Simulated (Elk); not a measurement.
## PbS (Galena) under changes of volume

One of the cells (26.086 Å³/atom); the others are scaled copies at fixed shape and fractional positions:

```xyz
2
Lattice="0.0000 2.9657 2.9657 2.9657 0.0000 2.9657 2.9657 2.9657 0.0000" Properties=species:S:1:pos:R:3 pbc="T T T"
Pb    0.0000    0.0000    0.0000
S     2.9657    2.9657    2.9657
```

* Program: Elk 11.2.3 (patched build)
* Functional: PBEsol
* Potentials or basis: APW+lo converged
* rgkmax: 10
* k mesh: 8 × 8 × 8
* Occupations: fermi-dirac, width 0.05 eV
* Spin: no spin polarisation

| volume (Å³/atom) | energy over the lowest point (meV/atom) | gap on the mesh (eV) |
| --- | --- | --- |
| 24.521 | 11.11 | 0.00 |
| 25.042 | 3.35 | 0.09 |
| 25.564 | 0.00 | 0.17 |
| 26.086 | 0.69 | 0.25 |
| 26.607 | 5.06 | 0.32 |
| 27.129 | 12.74 | 0.39 |
| 27.651 | ? | ? |

Problem. What does the run at 27.651 Å³/atom give?

Solution. Energy over the lowest point 23.39 meV/atom; gap on the mesh 0.45 eV.

Worked out: A Birch-Murnaghan fit of order 3 (a polynomial in V^(-2/3)) to the other rows has its minimum at 25.73 Å³/atom with B0 = V·E''(V) = 59 GPa and B' = 3.7. It gives 23.47 meV/atom at 27.651 Å³/atom, against the run's 23.39.

Energies are extrapolated to zero smearing.

Caveats: spin-orbit coupling is left out, which as a rule narrows the gap of such compounds by several tenths of an eV; some core charge leaks from the spheres.

A mesh can miss the band edges.

Run times: 7 timed runs behind this (PBEsol equation of state; inputs of 2 atoms) needed 40 to 59 s of wall time each (median 48 s), on 2 threads of AMD EPYC 7R43 (Zen 3). Launch command: `OMP_NUM_THREADS=2 elk`. The hosts were shared, so the times are rough.
